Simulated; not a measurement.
# Al3V: do energies and stresses tell the same story?

Level of theory: DFT PBE, scalar-relativistic, plane waves, PAW.

Cutoff 420 eV; k points 16×16×16 on the computed 4-atom cell (Γ-centred); Gaussian smearing, width 0.10 eV; no spin polarisation.

Relaxed cell: I4/mmm, a = 3.768 Å, b = 3.768 Å, c = 8.310 Å, α = 90.00°, β = 90.00°, γ = 90.00°, 4 atoms in the primitive cell. Whether it is the stable form of this composition wasn't checked.

Energies at zero smearing and pressures from the stress tensor, at volumes with shape and atoms relaxed:
| V (Å³/atom) | E − E(first) (meV/atom) | P (GPa) |
| --- | --- | --- |
| 12.978 | 0.00 | 19.98 |
| 13.421 | -46.37 | 13.78 |
| 13.863 | -76.87 | 8.46 |
| 14.306 | -93.77 | 3.91 |
| 14.748 | -99.00 | 0.00 |
| 15.191 | -94.22 | -3.36 |
| 15.633 | -80.86 | -6.23 |
| 16.223 | -51.78 | -9.43 |

**Question.** Check P = −dE/dV between neighbouring volumes, and get the bulk modulus from the pressures alone.

**Answer.** With 1 eV/Å³ = 160.2 GPa:
| middle V (Å³/atom) | −ΔE/ΔV (GPa) | mean P (GPa) |
| --- | --- | --- |
| 13.200 | 16.790 | 16.878 |
| 13.642 | 11.045 | 11.120 |
| 14.084 | 6.120 | 6.186 |
| 14.527 | 1.895 | 1.952 |
| 14.969 | -1.730 | -1.680 |
| 15.412 | -4.839 | -4.796 |
| 15.928 | -7.898 | -7.834 |

The two differ by 0.09 GPa at most. The mean of two end pressures misses the average over a step by about ΔV² P″/12, up to 0.08 GPa here; with that taken off 0.01 GPa remains. Around V = 14.748 Å³/atom, the two neighbours give B = −V ΔP/ΔV = 14.748 × 7.26 / 0.885 = 121.1 GPa, against B0 = 120.5 GPa from the Birch–Murnaghan fit of the energies.

A ferromagnetic start lost its moments in a first run, so spin was left out; other magnetic orders weren't tried.

Cost: 9 runs of about 7.6 core-minutes in all, on Arm Neoverse V2 (shared hosts).